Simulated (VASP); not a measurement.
# H4CN2O: single point with PBE

H4CN2O:

```xyz
16
Lattice="5.5780 0.0000 0.0000 0.0000 5.5780 0.0000 0.0000 0.0000 4.6860" Properties=species:S:1:pos:R:3 pbc="T T T"
H     1.4487    4.2377    1.3316
H     4.2377    4.1293    3.3544
H     4.1293    1.3403    1.3316
H     1.3403    1.4487    3.3544
H     0.8005    3.5895    4.5124
H     3.5895    4.7775    0.1736
H     4.7775    1.9885    4.5124
H     1.9885    0.8005    0.1736
C     0.0000    2.7890    1.5481
C     2.7890    0.0000    3.1379
N     0.8142    3.6032    0.8455
N     3.6032    4.7638    3.8405
N     4.7638    1.9748    0.8455
N     1.9748    0.8142    3.8405
O     0.0000    2.7890    2.8207
O     2.7890    0.0000    1.8653
```

The cell isn't the ideal one: ions relaxed at fixed cell.

```yaml
Program: VASP 6.6.1
Task: single point
Functional: PBE
Potentials_or_basis: VASP PAW PBE potentials, release 64 (H, C, N, O)
Cutoff: 520 eV
k_mesh: 4 × 4 × 5
Occupations: fermi-dirac, width 0.02 eV
Spin: no spin polarisation
```

```json
{"Pressure": "1.0 GPa", "Largest force": "0.309 eV/Å", "Band gap on the k mesh": "5.13 eV, direct"}
```

Forces on the atoms (eV/Å):
```
H   -0.011 -0.011 -0.012
H   -0.011  0.011  0.012
H    0.011  0.011 -0.012
H    0.011 -0.011  0.012
H    0.003  0.003  0.013
H    0.003 -0.003 -0.013
H   -0.003 -0.003  0.013
H   -0.003  0.003 -0.013
C    0.000  0.000 -0.255
C    0.000  0.000  0.255
N    0.035  0.035 -0.023
N    0.035 -0.035  0.023
N   -0.035 -0.035 -0.023
N   -0.035  0.035  0.023
O    0.000  0.000  0.309
O    0.000  0.000 -0.309
```

Stress tensor (GPa, compression positive):
```
0.81 0.00 0.00
0.00 0.81 0.00
0.00 0.00 1.50
```

Levels at points of the mesh, in eV from the valence-band top:
| k point | band 22 | band 23 | band 24 | band 25 | band 26 | band 27 |
| --- | --- | --- | --- | --- | --- | --- |
| (0.00, 0.00, 0.00) | -0.63 | -0.63 | 0.00 | 5.13 | 5.84 | 5.84 |
| (0.50, 0.00, 0.00) | -0.76 | -0.31 | -0.31 | 5.59 | 5.59 | 6.73 |
| (0.50, 0.50, 0.00) | -0.67 | -0.24 | -0.24 | 5.48 | 5.48 | 7.07 |

Wall time 76 s on 1 thread of AMD EPYC 9R45 96-Core Processor (Zen 5), on a shared host, peak memory 0.23 GiB.

Caveat: an odd mesh through Γ misses points on the zone boundary, where band edges often lie.
